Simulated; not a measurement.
Write the native input for the program that does the following.

* Task: single point
* Functional: PBE
* Potentials or basis: built-in PAW
* Cutoff: 420 eV (not typed: the program's choice for these potentials)
* k mesh: 10 × 10 × 7
* Occupations: fermi-dirac, width 0.05 eV
* Spin: collinear spin, ferrimagnetic start
* Starting moments: [0.6, -2.0] μB

MnIr:

```
CELL_PARAMETERS angstrom
2.72590 0.00000 0.00000
0.00000 2.72590 0.00000
0.00000 0.00000 3.64300
ATOMIC_POSITIONS crystal
Ir 0.00000 0.00000 0.00000
Mn 0.50000 0.50000 0.50000
```

The input as run:

input.yaml

```yaml
crystal:
  lattice:
    - [2.7258966415, 0.0, 0.0]
    - [0.0, 2.7258966415, 0.0]
    - [0.0, 0.0, 3.643]
  atoms:
    - { symbol: Ir, position: [0.0, 0.0, 0.0], spin: 0.6 }
    - { symbol: Mn, position: [0.5, 0.5, 0.5], spin: -2.0 }
hamiltonian:
  xc: pbe
  pseudopotentials: { kind: paw }
magnetization:
  spin_polarized: true
kpoints:
  mp_grid: { grid: [10, 10, 7] }
scf:
  occupations: { method: fermi_dirac, width: 0.05 }
output:
  forces: true
  stress: true
  eigenvalues: true
  write_density: true
  write_potential: true
  elf: true
  volumetric_format: npy
```

Potentials or basis: built-in PAW.

Run with:

```sh
$ dft run input.yaml --threads 2 --pin off --max-ram 5632MiB --backend cpu --events-out ev --progress --plain --runs-dir out
```

It gave:

```json
{
 "Pressure": "-10.3 GPa",
 "Band gap on the k mesh": "none (metal or under the smearing width)",
 "Net moment": "-1.59 μB per cell",
 "Absolute moment": "1.98 μB per cell",
 "Site moments": "Ir +0.13; Mn -1.73 μB"
}
```

Run time: 5 s on 2 threads of Arm Neoverse V2 (shared host), peak memory 0.38 GiB.
